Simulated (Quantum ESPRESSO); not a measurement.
CuPd under changes of volume

One of the cells (13.961 Å³/atom); the others are scaled copies at fixed shape and fractional positions:

```
Pd Cu
1.0
     1.51733   -2.19697    0.00000
     1.51733    2.19697    0.00000
     0.00000    0.00000    4.18800
Pd Cu
1 1
Direct
  0.50000 0.50000 0.50000
  0.00000 0.00000 0.00000
```

The cell comes from a database or a generator and needn't be the stable form of this composition.

- Program: Quantum ESPRESSO 7.5
- Functional: r2SCAN
- Potentials or basis: SG15 PBE 1.2
- Cutoff: 1197 eV
- Density cutoff: 4789 eV
- k mesh: 4 × 4 × 3
- Occupations: fermi-dirac, width 0.05 eV
- Spin: no spin polarisation

| volume (Å³/atom) | energy over the lowest point (meV/atom) | pressure (GPa) |
| --- | --- | --- |
| 13.123 | 3.05 | 3.6 |
| 13.402 | 0.00 | -0.2 |
| 13.682 | 3.08 | -3.4 |
| 13.961 | ? | ? |
| 14.240 | 23.94 | -8.5 |
| 14.519 | 40.30 | -10.6 |
| 14.798 | 60.00 | -12.4 |

**Question.** What does the run at 13.961 Å³/atom give?

**Answer.** Energy over the lowest point 11.34 meV/atom; pressure -6.2 GPa.

Worked out: A Birch-Murnaghan fit of order 3 (a polynomial in V^(-2/3)) to the other rows has its minimum at 13.40 Å³/atom with B0 = V·E''(V) = 167 GPa and B' = 6.3 at fixed shape and positions, which overstates the stiffness. It gives 11.27 meV/atom at 13.961 Å³/atom, against the run's 11.34, and -dE/dV = -6.1 GPa, against -6.2.

Energies are extrapolated to zero smearing.

Caveats: all runs use coarse meshes; the potentials were made for another functional, which shifts forces and pressure.

Timing: 7 timed runs behind this (r2SCAN single point; inputs of 2 atoms) needed 31 to 41 s of wall time each (median 32 s), on 2 MPI ranks of AMD EPYC 9R45 (Zen 5). Launch command: `OMP_NUM_THREADS=1 mpirun -n 2 pw.x -nk 2 -in pw.in > pw.out`. The hosts were shared, so the times are rough.
